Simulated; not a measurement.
## KCdF3: Field gradients at the nuclei

The cell is a computed structure from the Materials Project (it need not be an observed phase), atoms as given.

```cif
data_KCdF3
_symmetry_space_group_name_H-M 'Pnma'
_symmetry_Int_Tables_number 62
_cell_length_a 6.1811
_cell_length_b 8.6414
_cell_length_c 6.0821
_cell_angle_alpha 90.000
_cell_angle_beta 90.000
_cell_angle_gamma 90.000
loop_
_atom_site_label
_atom_site_type_symbol
_atom_site_symmetry_multiplicity
_atom_site_Wyckoff_symbol
_atom_site_fract_x
_atom_site_fract_y
_atom_site_fract_z
K K 4 c 0.0435 0.2500 0.9900
Cd Cd 4 b 0.0000 0.0000 0.5000
F9 F 8 d 0.2929 0.4572 0.7054
F17 F 4 c 0.4732 0.2500 0.0816
```

One atom of each set is listed.

All values are calculated (DFT, r2SCAN, plane waves and PAW, scalar-relativistic, 500 eV cutoff, Γ-centred 4×3×4 k-points, Fermi–Dirac smearing 0.02 eV), not measured.

C_Q = eQV_zz/h, which is 24.18 MHz for Q = 1 b and V_zz = 10²¹ V/m²; η = (V_xx − V_yy)/V_zz.

39K: I = 3/2, Q = 60.30 mb. Quadrupole moments are those of Pyykkö's year-2017 table.

```tsv
site	atoms	first shell	V_zz (10²¹ V/m²)	η	C_Q (MHz)
K	4	8 F at 2.64–3.02 Å	-1.18	0.42	-1.72
Cd	4	6 F at 2.22–2.23 Å	0.73	0.88	–
F9	8	2 Cd at 2.23 Å, angle 153°; also 3 K at 2.65–3.02 Å	7.57	0.02	–
F17	4	2 Cd at 2.22 Å, angle 153°; also 2 K at 2.64–2.71 Å	7.70	0.10	–
```

At F9 and F17 V_zz runs parallel to the line that joins its two neighbours (within 1°) in each case.

Cd, F have no stable isotope with a ground-state quadrupole moment in the table, so no C_Q is given.

Without spin–orbit coupling (the program notes it for Cd) the gradients can shift by some per cent, and by up to a factor of two, as the program warns.

Hardware: 1 thread of Intel Xeon Platinum 8488C (Sapphire Rapids) (x86_64; 16 cores open to the job, memory cap 2.5 GiB, no GPU), a shared host with a load of 0.5 a core. Wall time 97 s, CPU time 97 s, peak memory 1.5 GiB.
